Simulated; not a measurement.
CsAuBr3 (I4/mmm) from a database of computed structures, relaxed with r2SCAN. Space group I4/mmm (No. 139), tetragonal; conventional cell a = 7.807 Å, c = 11.486 Å, 35.00 Å³ an atom. Around Cs lie 12 Br at 3.93–3.99 Å; around Au lie 4 Br at 2.49 Å; around Au lie 2 Br at 2.44 Å; around Br lie 1 Au at 2.44 Å and 4 Cs at 3.93 Å; around Br lie 1 Au at 2.49 Å and 4 Cs at 3.99 Å.

```
CELL_PARAMETERS angstrom
-3.90342 3.90342 5.74322
3.90342 -3.90342 5.74322
3.90342 3.90342 -5.74322
ATOMIC_POSITIONS crystal
Cs 0.25000 0.75000 0.50000
Cs 0.75000 0.25000 0.50000
Au 0.00000 0.00000 0.00000
Au 0.50000 0.50000 0.00000
Br 0.28743 0.28743 0.00000
Br 0.22551 0.77449 0.00000
Br 0.71257 0.71257 0.00000
Br 0.22551 0.22551 0.45103
Br 0.77449 0.22551 0.00000
Br 0.77449 0.77449 0.54897
```

3 runs of the program on this cell differ in the functional (and in the settings that go with it). Levels are in eV from each run's valence top; v1 is the last filled band, c1 the first empty one.

Run A, mean stress +0.2 GPa (compression positive):
```
point     v2     v1    c1    c2
    Γ  -0.91  -0.66  2.01  3.52
    X  -1.17  -0.95  2.10  5.25
    P  -1.13  -1.13  1.95  5.13
```

Run B, mean stress -2.5 GPa (compression positive):
```
point     v2     v1    c1    c2
    Γ  -0.50  -0.50  1.54  2.54
    X  -0.76  -0.53  1.63  4.10
    P  -0.72  -0.72  1.45  3.97
```

Run C, mean stress +0.1 GPa (compression positive):
```
point     v2     v1    c1    c2
    Γ  -0.99  -0.71  2.64  4.16
    X  -1.25  -1.03  2.73  5.92
    P  -1.22  -1.22  2.58  5.80
```

Question: Match the runs to LDA, HSE06, PBE0.

Answer: A is HSE06, B is LDA, C is PBE0. In order of the gap: LDA 0.63, HSE06 1.06, PBE0 1.63 eV.

Calculated for a static, non-magnetic cell.

No spin-orbit coupling is included; it can move band edges with weight on the heavy atoms by tenths of an eV.

The program warns that its thresholds are loose for a hybrid's stress.

Wall-clock times with 10 atoms in the input: LDA single point, 14 s; PBE relaxation, 20 s; PBE band structure, 21 s; r2SCAN relaxation, 48 s; PBE0 single point, 7.3 min; HSE06 single point, 8 min. They ran on 4 threads of Intel Xeon Platinum 8488C (Sapphire Rapids). Launch command: `dft run input.yaml --threads 4 --pin off --max-ram 7372MiB --backend cpu --events-out ev --progress --plain --runs-dir out`. The times give a sense of scale, and aren't a controlled comparison. The hosts were shared, and the program was a development build.
